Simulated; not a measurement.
Computed with an electronic-structure code, DFT PBE, scalar-relativistic, plane waves, PAW.

Levels along Γ–T–H2 | H0–L–Γ–S0 | S2–F–Γ, in eV from the Fermi level, sorted by energy at each point. Points in fractions of the primitive reciprocal vectors: Γ (0.000 0.000 0.000), T (0.500 0.500 0.500), H2 (0.828 0.172 0.500), H0 (0.500 -0.172 0.172), L (0.500 0.000 0.000), S0 (0.336 -0.336 0.000), S2 (0.664 0.000 0.336), F (0.500 0.000 0.500).
```csv
point,"k (1/Å, with 2π)",band 51,band 52,band 53,band 54,band 55,band 56,band 57
Γ,0.000,-1.90,-0.79,-0.01,-0.01,0.66,0.74,0.74
-,0.033,-1.90,-0.79,0.00,0.00,0.62,0.73,0.73
-,0.065,-1.91,-0.78,0.00,0.00,0.54,0.71,0.71
-,0.097,-1.93,-0.76,0.01,0.01,0.46,0.69,0.69
-,0.130,-1.95,-0.74,0.02,0.02,0.39,0.66,0.66
-,0.162,-1.96,-0.73,0.03,0.03,0.34,0.63,0.63
-,0.195,-1.98,-0.71,0.04,0.04,0.30,0.62,0.62
T,0.227,-1.98,-0.71,0.04,0.04,0.29,0.61,0.61
-,0.364,-1.74,-0.43,-0.28,-0.10,-0.02,0.73,0.93
-,0.500,-1.71,-0.83,-0.56,-0.14,0.21,0.73,0.87
-,0.636,-1.74,-1.44,-1.20,-0.27,0.49,1.15,1.19
-,0.773,-1.89,-1.56,-1.47,-0.57,0.75,1.30,1.62
-,0.909,-2.11,-1.50,-1.22,-0.84,0.95,1.12,1.38
-,1.046,-2.44,-1.52,-1.14,-1.04,0.92,1.19,1.45
H2,1.182,-2.20,-1.71,-1.43,-1.20,1.14,1.32,1.73
H0,1.182,-2.20,-1.71,-1.43,-1.20,1.14,1.32,1.73
-,1.254,-1.88,-1.84,-1.67,-1.25,1.09,1.60,1.72
-,1.325,-1.98,-1.96,-1.52,-1.25,0.99,1.47,1.77
-,1.397,-2.11,-1.80,-1.21,-1.19,0.84,1.14,1.60
-,1.468,-2.20,-1.67,-1.08,-1.01,0.69,0.90,1.41
-,1.540,-2.22,-1.62,-1.07,-1.02,0.64,0.91,1.29
-,1.611,-2.16,-1.57,-1.23,-1.22,0.69,1.18,1.23
L,1.683,-2.09,-1.50,-1.40,-1.35,0.73,1.21,1.57
-,1.804,-2.08,-1.65,-1.30,-1.28,0.74,1.35,1.56
-,1.924,-2.04,-1.74,-1.16,-1.07,0.72,1.49,1.52
-,2.045,-2.00,-1.53,-0.92,-0.77,0.61,1.30,1.36
-,2.165,-1.88,-1.13,-0.63,-0.41,0.32,1.07,1.14
-,2.286,-1.67,-0.90,-0.31,-0.10,0.01,0.84,0.89
-,2.406,-1.74,-0.44,-0.28,-0.07,0.33,0.41,0.74
Γ,2.527,-1.90,-0.79,-0.01,-0.01,0.66,0.74,0.74
-,2.667,-1.72,-0.36,-0.36,-0.13,0.29,0.34,0.86
-,2.807,-1.66,-0.97,-0.70,-0.28,0.43,0.76,1.23
-,2.946,-1.72,-1.21,-0.93,-0.54,0.73,0.88,1.19
-,3.086,-1.76,-1.46,-1.35,-0.72,0.88,1.11,1.44
-,3.226,-1.97,-1.76,-1.70,-1.12,1.23,1.47,1.76
-,3.366,-1.86,-1.75,-1.69,-1.55,1.49,1.59,1.62
S0,3.505,-2.01,-1.92,-1.31,-1.28,1.17,1.27,1.82
S2,3.505,-2.01,-1.92,-1.31,-1.28,1.17,1.27,1.82
-,3.574,-2.18,-1.96,-1.22,-1.14,1.06,1.22,1.91
-,3.642,-2.32,-1.95,-1.22,-1.14,1.09,1.23,1.97
-,3.710,-2.30,-1.81,-1.31,-1.31,1.23,1.25,2.03
-,3.778,-2.29,-1.66,-1.43,-1.43,1.05,1.43,2.03
-,3.846,-2.17,-1.90,-1.48,-1.14,0.68,1.47,1.99
-,3.914,-2.16,-2.06,-1.34,-0.88,0.30,1.38,1.99
F,3.983,-2.19,-2.11,-1.22,-0.78,0.12,1.32,1.98
-,4.105,-2.17,-1.97,-1.19,-0.79,0.18,1.34,1.78
-,4.227,-2.10,-1.67,-1.09,-0.79,0.32,1.39,1.45
-,4.349,-1.80,-1.38,-0.91,-0.78,0.55,1.12,1.38
-,4.471,-1.65,-1.21,-0.65,-0.64,0.59,1.05,1.21
-,4.593,-1.65,-0.95,-0.32,-0.22,0.12,0.84,0.91
-,4.715,-1.75,-0.43,-0.26,-0.07,0.29,0.39,0.72
Γ,4.837,-1.90,-0.79,-0.01,-0.01,0.66,0.74,0.74
```

The cell has space group R-3m, 7 atoms and 108 electrons in the valence of the PAW potentials, and holds 2 elements, among them Se; it is relaxed at this level.

Cutoff 420 eV, k mesh 12×12×12. No spin polarisation.

Which material gives these bands?

Bi4Se3, conventional cell a = 4.316 Å, b = 4.316 Å, c = 41.458 Å, α = 90.00°, β = 90.00°, γ = 120.00°. Other compounds weren't ruled out.

Spin-orbit coupling is left out, which matters for the bands of heavy elements.

It was relaxed from a cell as deposited in COD.

Wall-clock times with 7 atoms in the input, where recorded: PBE single point, 2.5 min; PBE cell relaxation, 7.8 min. They ran on 4 threads of Arm Neoverse V1. Launch command: `dft run input.yaml --threads 4 --pin off --max-ram 8192MiB --backend cpu --events-out ev --progress --plain --runs-dir out`. Each time covers all that its run computed. The hosts were shared, so the times are rough. The program was a development build.
